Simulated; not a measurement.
# What YB12 must beat in the Y–B system

Computed with an electronic-structure code, DFT PBE+D3(BJ), scalar-relativistic, plane waves, PAW. All cells share a 420 eV cutoff and Γ-centred k meshes spaced at most about 0.3 Å⁻¹ (about 0.25 or finer for metals, 2π included). No spin polarisation.

Energies over the elements count from the elements' standard structures at the same level, with no fitted energy shifts.

All energies are static (0 K, no zero-point motion). For metals, differences of a few meV/atom aren't resolved.

The table holds the lowest structure computed at each composition within 0.1 eV/atom of the hull, and the phase in question; other known phases may be missing.

```
phase               form                          source    x(B)  ΔE_f (eV/atom)
    Y            element                               -  0.0000           0.000
  YB2  AlB2 type, P6/mmm  Materials Project, matches COD  0.6667          -0.642
  YB4             P4/mbm  Materials Project, matches COD  0.8000          -0.640
  YB6              Pm-3m                             COD  0.8571          -0.419
 YB12              Fm-3m  Materials Project, matches COD  0.9231               ?
    B            element                               -  1.0000           0.000
```

Question: Below what formation energy would YB12 be stable against the other rows?

Answer: The lowest mixture at x = 0.9231 joins YB4 (x = 0.8000) and B (x = 1.0000). The lever rule gives a share t = (0.9231 − 0.8000)/(1.0000 − 0.8000) = 0.616 of the atoms in B, so the tie line stands at -0.640 + 0.616 × (0.000 − (-0.640)) = -0.246 eV/atom.

Question: What does the calculation give, and what follows?

Answer: The cell (Fm-3m; a = 7.440 Å) has -0.274 eV/atom, 28 meV/atom below the line. So it is stable against the phases computed.
